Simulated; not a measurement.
YN: equation of state with r2SCAN

The system is YN.

```xyz
2
Lattice="0.0000 2.6480 2.6480 2.6480 0.0000 2.6480 2.6480 2.6480 0.0000" Properties=species:S:1:pos:R:3 pbc="T T T"
Y     0.0000    0.0000    0.0000
N     1.3240    1.3240    1.3240
```

The cell comes from a database or a generator and needn't be the stable form of this composition.

| Property | Result |
| --- | --- |
| Program | unnamed code |
| Task | equation of state |
| Functional | r2SCAN |
| Potentials or basis | built-in PAW |
| Cutoff | 500 eV |
| Density cutoff | 2000 eV |
| k mesh | 9 × 9 × 9 |
| Occupations | fermi-dirac, width 0.05 eV |
| Spin | no spin polarisation |

| Item | Value |
| --- | --- |
| Equilibrium volume | 18.27 Å³/atom |
| Bulk modulus | 118 GPa |
| Pressure derivative of the bulk modulus | 3.8 |

Energy against volume, from the lowest point:
```tsv
volume (Å³/atom)	energy (meV/atom)
17.453	14.34
17.825	4.04
18.196	0.00
18.567	1.66
18.939	8.48
19.310	19.99
19.681	35.74
```

All runs of the series together: 16 s on 2 threads of Arm Neoverse V1 (shared host).

Caveat: the PAW data sets were made with another functional, which shifts forces and pressure a little.
